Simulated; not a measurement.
Wanted: the native input for a run.

```yaml
Task: single point
Functional: PBE
Potentials_or_basis: built-in PAW
Cutoff: "420 eV (not typed: the program's choice for these potentials)"
k_mesh: 9 × 9 × 9
Occupations: fermi-dirac, width 0.05 eV
Spin: no spin polarisation
```

CeNi2As2:

```
Ce As Ni
1.0
    -2.00715    2.00715    5.04639
     2.00715   -2.00715    5.04639
     2.00715    2.00715   -5.04639
Ce As Ni
1 2 2
Direct
  0.00000 0.00000 0.00000
  0.36656 0.36656 0.00000
  0.63344 0.63344 0.00000
  0.75000 0.25000 0.50000
  0.25000 0.75000 0.50000
```

The cell is a database's computed one.

One way to write it, as run:

input.yaml

```yaml
crystal:
  lattice:
    - [-2.0071461965, 2.0071461965, 5.046394377]
    - [2.0071461965, -2.0071461965, 5.046394377]
    - [2.0071461965, 2.0071461965, -5.046394377]
  atoms:
    - { symbol: Ce, position: [0.0, 0.0, 0.0] }
    - { symbol: As, position: [0.36656116, 0.36656116, 0.0] }
    - { symbol: As, position: [0.63343884, 0.63343884, 0.0] }
    - { symbol: Ni, position: [0.75, 0.25, 0.5] }
    - { symbol: Ni, position: [0.25, 0.75, 0.5] }
hamiltonian:
  xc: pbe
  pseudopotentials: { kind: paw }
kpoints:
  mp_grid: { grid: [9, 9, 9] }
scf:
  occupations: { method: fermi_dirac, width: 0.05 }
output:
  forces: true
  stress: true
  eigenvalues: true
  write_density: true
  write_potential: true
  elf: true
  volumetric_format: npy
```

Potentials or basis: built-in PAW.

Command:

```bash
$ dft run input.yaml --threads 2 --pin off --max-ram 5632MiB --backend cpu --events-out ev --progress --plain --runs-dir out
```

Results of the run:

```yaml
Pressure: 4.8 GPa
Largest_force: 0.483 eV/Å
Band_gap_on_the_k_mesh: none (metal or under the smearing width)
```

Caveat: without U or exact exchange the f levels are misplaced, which can close gaps and shift moments and volumes.

Wall time 18 s on 2 threads of Arm Neoverse V1, with other jobs on the host, peak memory 0.58 GiB.
